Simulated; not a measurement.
The calculation used DFT PBE, scalar-relativistic, plane waves, PAW. All cells share a 420 eV cutoff and Γ-centred k meshes spaced at most about 0.3 Å⁻¹ (about 0.25 or finer for metals, 2π included). No spin polarisation.

Each guess is relaxed in cell and atoms at zero pressure, on a coarse mesh first where it starts far from rest and then on a converged one. The steps can't lower the symmetry of the start, but it can rise. Energies are static (0 K, no zero-point motion).

Two unrelaxed guesses for Zr₃AlN:

A.

Space group P-6m2 (No. 187). a = 4.049 Å, b = 4.049 Å, c = 5.822 Å, α = 90.00°, β = 90.00°, γ = 120.00°
```
atom  site  symmetry       x       y       z
  Zr    2g       3m. 0.0000  0.0000  0.7008
  Zr    1e      -6m2  0.6667  0.3333  0.0000
  Al    1a      -6m2  0.0000  0.0000  0.0000
   N    1d      -6m2  0.3333  0.6667  0.5000
```

B.

Space group P4/mmm (No. 123). a = 4.377 Å, b = 4.377 Å, c = 4.334 Å, α = 90.00°, β = 90.00°, γ = 90.00°
| atom | site | symmetry | x | y | z |
| --- | --- | --- | --- | --- | --- |
| Zr | 1b | 4/mmm | 0.0000 | 0.0000 | 0.5000 |
| Zr | 2f | mmm. | 0.5000 | 0.0000 | 0.0000 |
| Al | 1c | 4/mmm | 0.5000 | 0.5000 | 0.0000 |
| N | 1d | 4/mmm | 0.5000 | 0.5000 | 0.5000 |

Question: Do they relax into the same structure? If not, which is lower?

Answer: No. B ends lower, by 0.40 eV/atom. A: P-6m2 at 16.5 Å³/atom → P-6m2 at 22.0 Å³/atom; B: P4/mmm at 16.6 Å³/atom → P4/mmm at 20.6 Å³/atom. Counting Al or Zr atoms around N (for each partner element, those within 1.25 times its shortest distance or 1.15 times the sum of covalent radii, where it is the nearest in units of that sum or under 1.3), the end of A has N 6 and the end of B has N 2. End of A. Conventional cell: a = 3.933 Å, c = 8.219 Å. Zr on a site of symmetry 3m is surrounded by 3 N at 2.65 Å, 1 Al at 2.74 Å, 1 Zr at 2.74 Å and 3 Zr at 3.56 Å; around Al lie 3 Zr at 2.27 Å and 2 Zr at 2.74 Å; N has 6 Zr at 2.65 Å; 1 more site not described. End of B. Conventional cell: a = 5.426 Å, c = 3.495 Å. Zr on a site of symmetry 4/mmm has 8 Zr at 3.23 Å, 2 Zr at 3.49 Å and 4 N at 3.84 Å; around Al lie 2 N at 1.75 Å and 4 Zr at 2.71 Å; N has 2 Al at 1.75 Å, 8 Zr at 3.23 Å, 2 N at 3.49 Å and 4 Zr at 3.84 Å; 1 more site not described.

Ends held by symmetry can be saddle points. Neither end is the lowest form computed: that has space group Cmcm (No. 63), is reached from a Materials Project cell and lies 1.64 eV/atom below the better end. Even the lowest of the cells shown lies +0.65 eV/atom against the elements. Some candidate types were left out of the draw beforehand, so a known form may be missing.
